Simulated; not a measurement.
Two states of NaTiS$_{2}$

```
CELL_PARAMETERS angstrom
1.75864 -1.01536 13.91097
-1.75864 1.01535 6.95548
1.75864 3.04606 0.00000
ATOMIC_POSITIONS crystal
Ti 0.00000 0.00000 0.00000
Ti 0.50000 0.00000 0.50000
Na 0.00000 0.50000 0.50000
Na 0.50000 0.50000 0.00000
S 0.27400 0.27400 0.00000
S 0.77400 0.27400 0.50000
S 0.22600 0.72600 0.50000
S 0.72600 0.72600 0.00000
```

Level: r2SCAN, with U_eff = 1.18 eV on Ti d (all-electron-ortho-atomic projectors); 500 eV; 3×6×5 Γ-centred mesh; fermi-dirac occupations (width 0.1 eV); the program, fixed geometry.

State A: Ti1 up, Ti2 down (collinear spin). State B: Ti1 up, Ti2 up (collinear spin).

Which state is lower, and how do they differ?

State B is lower by 1.4 meV an atom at zero smearing.

```csv
state,free energy (meV/atom),largest moment in a small sphere (μB),net moment (μB/cell),gap on mesh (eV),pressure (GPa),largest force (eV/Å)
A,1.8,0.69,0.00,0.84,10.6,2.91
B,0.0,0.73,2.00,0.42,10.4,2.94
```

Origin: a database entry at a rescaled volume. Caveats: forces this large suggest misplaced atoms in the database entry; atoms or cell far from equilibrium; an odd or shifted mesh can miss the band edges, so this level's true gap may be smaller.

Run times: of two timed runs behind this (inputs of 8 atoms), the shorter needed 4 min of wall time and the longer 4.3 min, on one thread (processor not recorded). The program was a development build.
